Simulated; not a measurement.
Input and command of a calculation (plane waves; scalar-relativistic PAW potentials unless the input names others):

```yaml
crystal:
  lattice:
    - [2.9583942264, 0.0, 0.0]
    - [0.0, 2.9583942264, 0.0]
    - [0.0, 0.0, 2.9583942264]
  atoms:
    - { symbol: Ti, position: [0.5, 0.5, 0.5] }
    - { symbol: Ni, position: [0.0, 0.0, 0.0] }
basis:
  ecutwfc: 500
kpoints:
  mp_grid: { grid: [14, 14, 14] }
hamiltonian:
  xc: r2scan
scf:
  occupations: { method: fixed }
  max_iter: 60
output:
  forces: true
  eigenvalues: true
  stress: true
```

```bash
dft run input.yaml --threads 1 --pin off --max-ram 2560MiB --backend cpu --events-out ev --progress --plain --runs-dir out
```

Abridged log:
```
Pseudopotentials: kind: paw
Pseudopotential: Ti, paw, valence charge 12, recommended cutoff 500 eV (meta_gga)
Pseudopotential: Ni, paw, valence charge 18, recommended cutoff 500 eV (meta_gga)
Functional definition: r2SCAN
Crystal: 2 atoms, lattice volume = 25.892 Å³
Basis set: ecut = 500 eV, 691 PW (Γ), exchange–correlation on 96×96×96 points (64 copies of the dense FFT grid, shifted against one another)
Bands: 19, of which v1, the nominal top of the filled ones, is band 15 counted from 1 (14 counted from 0)
Symmetry: 48 space group operations
Space group: Pm-3m (ITA 221), of the structure as read, at distance tolerance 3.0e-5 Å
k-points: 120 of 2744
Initial density: superposition of atomic densities (neutral atoms: chi_scale 0, normalization atom), corrected by the library's trained network
Initial wavefunctions: pseudopotential atomic-orbital guess
Functional: x = r2scan, c = r2scan; τ floored in thin density (d = 2e-4 eV/Å³)
SCF iter   1: F=—  HF=-8349.925575 eV  |F-HF|=—  |Δ(HF+E_count)|=         —  Δρ=5.30e-2  dr2=6.99e-1  dr2_τ=5.98e-2  ethr=1.77e-3  ⟨swp⟩=3.4  Hψ=7784  notcnv=0  defer=204
SCF iter   2: F=—  HF=-8351.727022 eV  |F-HF|=—  |Δ(HF+E_count)|=    1.80e0  Δρ=3.90e-1  dr2=3.61e1  dr2_τ=4.33e-1  ethr=1.77e-3  ⟨swp⟩=3.9  Hψ=5683  notcnv=0  defer=149  recentre
SCF iter   3: F=—  HF=-8349.960132 eV  |F-HF|=—  |Δ(HF+E_count)|=    1.77e0  Δρ=2.71e-2  dr2=1.69e-1  dr2_τ=1.41e-3  ethr=1.77e-3  ⟨swp⟩=3.1  Hψ=5239  notcnv=0  defer=62
SCF iter   4: F=—  HF=-8349.948968 eV  |F-HF|=—  |Δ(HF+E_count)|=   1.12e-2  Δρ=3.79e-3  dr2=2.48e-3  dr2_τ=1.84e-4  ethr=5.64e-4  ⟨swp⟩=2.0  Hψ=3495  notcnv=0  defer=222
SCF iter   5: F=—  HF=-8349.951232 eV  |F-HF|=—  |Δ(HF+E_count)|=   2.26e-3  Δρ=8.94e-3  dr2=2.06e-2  dr2_τ=3.49e-4  ethr=8.26e-6  ⟨swp⟩=2.3  Hψ=3914  notcnv=0  defer=225
SCF iter   6: F=—  HF=-8349.949669 eV  |F-HF|=—  |Δ(HF+E_count)|=   1.56e-3  Δρ=1.10e-3  dr2=3.42e-4  dr2_τ=7.92e-6  ethr=8.26e-6  ⟨swp⟩=2.2  Hψ=3331  notcnv=0  defer=226
SCF iter   7: F=—  HF=-8349.949661 eV  |F-HF|=—  |Δ(HF+E_count)|=   7.87e-6  Δρ=8.18e-4  dr2=1.68e-4  dr2_τ=2.26e-6  ethr=1.14e-6  ⟨swp⟩=2.0  Hψ=2808  notcnv=0  defer=211
SCF iter   8: F=—  HF=-8349.949654 eV  |F-HF|=—  |Δ(HF+E_count)|=   6.88e-6  Δρ=4.15e-4  dr2=4.25e-5  dr2_τ=5.38e-7  ethr=5.61e-7  ⟨swp⟩=1.0  Hψ=2280  notcnv=0
SCF iter   9: F=—  HF=-8349.949652 eV  |F-HF|=—  |Δ(HF+E_count)|=   2.63e-6  Δρ=4.73e-5  dr2=4.60e-7  dr2_τ=9.12e-9  ethr=1.42e-7  ⟨swp⟩=1.1  Hψ=2294  notcnv=0
SCF iter  10: F=—  HF=-8349.949652 eV  |F-HF|=—  |Δ(HF+E_count)|=   8.27e-9  Δρ=2.50e-5  dr2=1.60e-7  dr2_τ=2.07e-9  ethr=3.33e-10  ⟨swp⟩=5.5  Hψ=9748  notcnv=0
SCF iter  11: F=-8349.949652 eV  HF=-8349.949652 eV  |F-HF|=3.55e-9  |Δ(HF+E_count)|=   7.60e-9  Δρ=3.98e-6  dr2=3.92e-9  dr2_τ=4.13e-11  ethr=3.33e-10  ⟨swp⟩=3.2  Hψ=5959  notcnv=0
SCF 1 converged in 11 iterations: F = -8349.949652 eV  dr2 = 3.92e-9
SCF converged after 11 iterations
Free energy (F): -8349.949652 eV
Harris-Foulkes:  -8349.949652 eV  (|F-HF|=3.55e-9)
Internal energy: -8349.949652 eV  (E = F + TS)
E sigma→0 (E₀):  -8349.949652 eV
Fermi energy:    17.594220 eV
--- Forces (eV/Å), atoms counted from 1 ---
  atom   1  Ti     0.00000000     0.00000000     0.00000000
  atom   2  Ni     0.00000000     0.00000000     0.00000000
--- Stress (GPa, compression-positive) ---
        8.344382       0.000000       0.000000
        0.000000       8.344382       0.000000
        0.000000       0.000000       8.344382
  P = ⅓ Tr σ = 8.3444 GPa (83.444 kbar)
```

Q: Find the fault.

A: The fault is fixed occupations on a metal: they fill the same number of bands at every k-point, while the true filling differs from point to point (scf.occupations: {"method": "gaussian", "width": 0.1} → {"method": "fixed"}, the first being the value of the sound run). Setting it back cures it. The log, from which this was withheld above, says: «WARN: a fill by count may have filled part of one level: at k-index 100 the highest filled band, 17.225667 eV, and the lowest empty band, 17.225667 eV, stand 0.000e0 eV apart, within the solve's uncertainty, 3.162e-4 eV. If they are one level, whatever splits it, however little, can move the result. A smearing (`scf.occupations.method` with a `width`) well over the split that the run's distortions make …» The run converged all the same, with an energy at zero smearing 185 meV/atom above the reference's, pressure 8.34 GPa, largest force 0.000 eV/Å, no gap on the mesh, so convergence alone doesn't show that an input is right. A reference run from the same start on usual settings converged with pressure 5.64 GPa, largest force 0.000 eV/Å, no gap on the mesh.

It took 8 s on 1 thread of AMD EPYC 7B13 (Zen 3) (shared host), peak memory 0.47 GiB.